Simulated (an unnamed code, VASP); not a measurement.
# Cross-check of Li28F27 (start site: Li_i (8-fold void)) between VASP and the unnamed code, part 2 of 2

One calculation is typed for both programs; each brings its own data sets. How far apart do they land? The cell is taken from a series of runs on this material, whose earlier steps may have relaxed, scaled, displaced or heated it; both programs get it as it stands.

VASP 6.6.1 and the unnamed code.

So far: Set-up; the unnamed code: single point, HSE06.

**3. VASP: single point, HSE06**

Level of this step: HSE06; plane waves and PAW (Li_sv, F) (VASP).

The same cell, functional and mesh now go to VASP, with its own data sets.

Lines of VASP's logs that name or quote its potential files are left out.

The run reads the wave functions of an earlier VASP run, which isn't shown here.

INCAR

```
SYSTEM = Li28F27
PREC = Accurate
ENCUT = 650
EDIFF = 1E-06
NELM = 100
ISMEAR = 0
SIGMA = 0.01
LREAL = Auto
ALGO = Normal
LHFCALC = .TRUE.
AEXX = 0.25
GGA = PE
HFSCREEN = 0.208
LASPH = .TRUE.
NELECT = 274
NBANDS = 175
PRECFOCK = Fast
LORBIT = 11
LWAVE = .FALSE.
LCHARG = .FALSE.
ISIF = 2
```

POSCAR

```
Li28F27
1.0
    0.0000000000      6.0098815534      6.0098815534
    6.0098815534      0.0000000000      6.0098815534
    6.0098815534      6.0098815534      0.0000000000
Li F
28 27
Direct
    0.0022028834      0.0032717825      0.0031235106
    0.0023852646      0.9893008942      0.3462364169
    0.9989622469      0.0226685551      0.6646049977
    0.0023617873      0.3463924788      0.9891397024
    0.0020930113      0.3325152664      0.3323601746
    0.0053106593      0.3129623594      0.6708759670
    0.9989586647      0.6647498163      0.0225216235
    0.0053002023      0.6710243229      0.3128222459
    0.9504399349      0.6158173175      0.6156856069
    0.3361599675      0.0018275007      0.0016743231
    0.3396433372      0.0053631595      0.3308431556
    0.3374002202      0.0032094998      0.6677231118
    0.3396407271      0.3309913147      0.0052157374
    0.3390010890      0.3302672165      0.3301230848
    0.3234998707      0.3464449134      0.6675464244
    0.3374045994      0.6678720353      0.0030645590
    0.3235135847      0.6676994473      0.3462812383
    0.3570459267      0.6645457358      0.6644137484
    0.6653217624      0.0052843964      0.0051361012
    0.6646668029      0.0046574642      0.3302231727
    0.6804986963      0.9894536024      0.6676050592
    0.6646538073      0.3303751999      0.0045119515
    0.6681753218      0.3338100235      0.3336611509
    0.6667080699      0.3324757825      0.6676201302
    0.6805197394      0.6677524355      0.9892852429
    0.6667025174      0.6677689138      0.3323264722
    0.6472439843      0.6709727838      0.6708190879
    0.0542578511      0.7196159011      0.7194624620
    0.1699361770      0.1675951357      0.1674421347
    0.1696128965      0.1677938376      0.5002605768
    0.1706160841      0.1655827800      0.8362393387
    0.1696018434      0.5004116886      0.1676513586
    0.1625951305      0.4764299509      0.4762873604
    0.1931202935      0.5072249731      0.8592840823
    0.1706177920      0.8363841504      0.1654361632
    0.1930954688      0.8594472961      0.5070546255
    0.1732310377      0.8392963875      0.8391390981
    0.5021527373      0.1678249725      0.1676762410
    0.5023432510      0.1681086869      0.4998960367
    0.5018273696      0.1676135423      0.8354706900
    0.5023401715      0.5000421003      0.1679619497
    0.5044756195      0.4992739943      0.4991201415
    0.5021428878      0.5003299169      0.8351319570
    0.5018272105      0.8356215623      0.1674643528
    0.5021335493      0.8352760141      0.5001868141
    0.5000658760      0.8362780272      0.8361300540
    0.8343383932      0.1680892790      0.1679435728
    0.8336480239      0.1699226959      0.4992363802
    0.8345975350      0.1678192984      0.8352226298
    0.8336451591      0.4993864203      0.1697716214
    0.8306261763      0.4965342555      0.4963832570
    0.8106961928      0.4770303544      0.8285535102
    0.8345905735      0.8353744691      0.1676715969
    0.8107009539      0.8286941535      0.4768904257
    0.8410276152      0.8588552174      0.8586967256
```

KPOINTS

```
Automatic mesh
0
Gamma
1 1 1
0 0 0
```

Potentials, in the order of the species: Li_sv and F (PBE family, release 64).

Launch:

```bash
export OMP_NUM_THREADS=4
mpirun -np 1 vasp_gam
```

Numbers of over 12 decimals in the logs are rounded to 6 here.

The program printed:

```text
[banner, memory and clock lines left out]
running    1 mpi-ranks, on    1 nodes
[...]
Offloading initialized ...    1 GPUs detected
[...]
LDA part: xc-table for (Slater+PW92), standard interpolation
 found WAVECAR, reading the header
 POSCAR, INCAR and KPOINTS ok, starting setup
[...]
reading WAVECAR
 the WAVECAR file was read successfully
 initial charge from wavefunction
 entering main loop
       N       E                     dE             d eps       ncg     rms          rms(c)
DAV:   1    -0.296692733143E+03   -0.29669E+03   -0.48575E+00   380   0.866E+00    0.159E+00
DAV:   2    -0.296738995462E+03   -0.46262E-01   -0.52962E-01   492   0.188E+00    0.101E+00
DAV:   3    -0.296722236669E+03    0.16759E-01   -0.40555E-02   468   0.622E-01    0.644E-01
DAV:   4    -0.296718603355E+03    0.36333E-02   -0.62738E-03   484   0.206E-01    0.415E-01
[...]
DAV:   9    -0.296716597946E+03    0.97282E-05   -0.10376E-05   444   0.127E-02    0.283E-02
DAV:  10    -0.296716596427E+03    0.15187E-05   -0.37517E-06   348   0.787E-03    0.172E-02
DAV:  11    -0.296716596851E+03   -0.42405E-06   -0.17565E-06   284   0.583E-03
   1 F= -.29671660E+03 E0= -.29671660E+03  d E =-.162318E-23
```

From OUTCAR (step 3):

```text
  Total       24.4154310     24.4257988     24.4244263      5.4301106      5.4425283      5.4289431
  in kB       90.1046583     90.1429204     90.1378553     20.0397141     20.0855413     20.0354057
  external PRESSURE =      90.1284780 kB  Pullay stress =       0.0000000 kB

 POSITION                                       TOTAL-FORCE (eV/Angst)
 -----------------------------------------------------------------------------------
      0.03843      0.03201      0.03290         0.002250     -0.004620     -0.005662
      8.02642      2.09518      5.95992        -0.002621     -0.004755      0.002781
      4.13043      9.99784      6.13988         0.004347     -0.000059      0.003695
      8.02639      5.95881      2.09597        -0.002988      0.002846     -0.004891
      3.99582      2.01002      2.01096         0.001046      0.001808      0.000362
      5.91275      4.06380      1.91278        -0.000173      0.000814     -0.003572
      4.13042      6.13898      9.99869         0.003909      0.003670      0.000276
      5.91280      1.91188      4.06463        -0.000370     -0.002903      0.000091
      7.40119      9.41223      9.41302         0.016386      0.020616      0.021453
      0.02105      2.03034      2.03126         0.008524      0.009181      0.008711
      2.02056      4.02954      2.07345        -0.008412     -0.007305      0.036908
      4.03223      6.04067      2.04702        -0.006305     -0.003992      0.003756
      2.02056      2.07255      4.03042        -0.008379      0.037607     -0.007396
      3.96887      4.02136      4.02222        -0.037603      0.004623      0.005276
[...]
-----------------------------------------------------------------------------------
    total drift:                                0.001096      0.008304      0.011111

  FREE ENERGIE OF THE ION-ELECTRON SYSTEM (eV)
  ---------------------------------------------------
  free  energy   TOTEN  =      -296.7165968513 eV

  energy  without entropy=     -296.7165968513  energy(sigma->0) =     -296.71659685

[... 3 further parts left out ...]
[key lines of the parts left out:]
E-fermi :   7.1016
```

The run ends at a pressure of 9.01 GPa, with forces up to 0.043 eV/Å.

**4. Comparison**

Known differences besides the potentials themselves: exact exchange at q = 0 is treated differently, which shows on coarse meshes; VASP keeps PBE cores, the unnamed code makes them for the functional; fixed occupations in the unnamed code, narrow Gaussian smearing in VASP; the cutoff is 420 eV in the unnamed code and 650 eV in VASP (PREC = Accurate, projectors in real space); VASP takes a coarser grid for exact exchange (PRECFOCK = Fast). Total energies have different zeros and are not compared.

Compared:

| quantity | unnamed code | VASP | difference |
| --- | --- | --- | --- |
| gap on the k mesh (eV) | 2.242 | 2.308 | -0.066 |

The largest component of a force difference here is 28 meV/Å. A gap on the mesh is an upper bound, since the band edges may lie between its points. The cell carries a charge of -1 e against a uniform background, so its pressure also hangs on how the neutralising background is counted, and in a defect's cell a gap may be the spacing between its levels.

**5. Summary of results**

```
difference in gap on the k mesh (single point, HSE06) : -0.066 eV
r.m.s. force difference (single point, HSE06)         : 8.6 meV/Å
```

The difference in gap on the k mesh is -0.066 eV (single point, HSE06), within the 0.08 eV picked in this series as the mark of a large difference. Such differences can come from data sets, numerical settings and the points named under the comparisons, not from the functional's error against experiment.

[Lines on the potential files, build, host, timing and source positions are cut from VASP's logs without a mark.]

[Logs are printed without paths, hosts, clocks, repeated set-up lines and the standing remarks that a program may print on its own settings, such as how far it seeks lower states.]

[Hosts, paths, dates, database ids (printed as entryN), source tags and the programs' standing remarks are cut or masked in the printed files.]

[VASP runs that did not converge can be left out without a line of their own.]
